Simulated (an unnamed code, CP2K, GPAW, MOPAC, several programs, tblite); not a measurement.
## Many methods on one cell: BeCl2 (Ibam)

BeCl2 (started from an entry of an open crystallographic database), relaxed with r2SCAN+rVV10 in the unnamed code, was computed with several methods. It is orthorhombic, Ibam (No. 72); a = 5.147 Å, b = 9.698 Å, c = 5.203 Å in the conventional setting, 21.64 Å³ an atom. Be has 4 Cl at 2.03 Å; Cl has 2 Be at 2.03 Å. The values are computed, spin-unpolarised, and not measurements.

```yaml
crystal:
  lattice:
    - [-2.57358, 4.84885, 2.60157]
    - [2.57358, -4.84885, 2.60157]
    - [2.57358, 4.84885, -2.60157]
  atoms:
    - { symbol: Be, position: [0.25000, 0.25000, 0.00000] }
    - { symbol: Be, position: [0.75000, 0.75000, 0.00000] }
    - { symbol: Cl, position: [0.11353, 0.21317, 0.32670] }
    - { symbol: Cl, position: [0.88647, 0.78683, 0.67330] }
    - { symbol: Cl, position: [0.38647, 0.71317, 0.09964] }
    - { symbol: Cl, position: [0.61353, 0.28683, 0.90036] }
```

Gaps and times are for a single point on this cell; volume and bulk modulus come from each method's own relaxation or energy curve at fixed shape, which is too stiff where a cell has free coordinates or axes. Times are rough, from shared hosts (Arm Neoverse V2), and each method has its own mesh and cell size. A double dagger marks a value from a curve with shape and coordinates held. A star marks a curve whose lowest point is an end point. PM6 (MOPAC), PM7 (MOPAC), GFN1-xTB (tblite), GFN2-xTB (tblite) treat a cluster of cells at its zone centre, which samples few k points: where these miss a band edge, the gap comes out too large for that reason alone. Gaps from k meshes are read at a limited set of points (mesh, symmetry points, PBE's band edges), so each method's own least gap may be somewhat smaller. xTB and the PM methods were fitted mostly to molecules, and can miss a solid's gap by electronvolts. Minimal bases can be far off for gaps. Curves at held shape can't give the bulk modulus of a layered or molecular crystal, so none is listed. GLLB-SC's gap includes the derivative discontinuity. d marks a direct gap, i an indirect one (no mark: not told apart), a dash a value that wasn't computed or didn't pass its checks.

| method | kind | gap (eV) | own volume (Å³/atom) | bulk modulus (GPa) | atoms computed | processor time |
| --- | --- | --- | --- | --- | --- | --- |
| light PBE (260 eV and a coarse mesh) | light plane-wave | 6.45 i | 22.38‡ | – | 6 | 1.8 s |
| GFN1-xTB (tblite) | tight binding | 5.95 | 22.08‡ | – | 48 | – |
| GFN2-xTB (tblite) | tight binding | 9.49 | 20.85‡ | – | 48 | – |
| PM7 (MOPAC) | semi-empirical | 10.12 | 19.29*‡ | – | 48 | – |
| PM6 (MOPAC) | semi-empirical | 11.26 | – | – | 48 | – |
| PBE/SZV (CP2K) | small basis | 5.78 i | – | – | 6 | – |
| PBE | semilocal | 6.45 i | – | – | 6 | 13 s |
| PBE/DZVP (CP2K) | small basis | 6.53 i | 22.89‡ | – | 6 | – |
| r2SCAN | semilocal | 7.03 i | – | – | 6 | 31 s |
| GLLB-SC (GPAW) | model potential | 10.36 | – | – | 6 | – |

Against r2SCAN (7.03 eV) and with closed or daggered gaps left aside, the nearest gap at the points sampled is that of PBE/DZVP (CP2K) (-0.50 eV) and the farthest that of PM6 (MOPAC) (+4.23 eV). r2SCAN is only a yardstick of convenience: semilocal gaps usually lie below measured ones, which GLLB-SC and hybrids aim to mend.
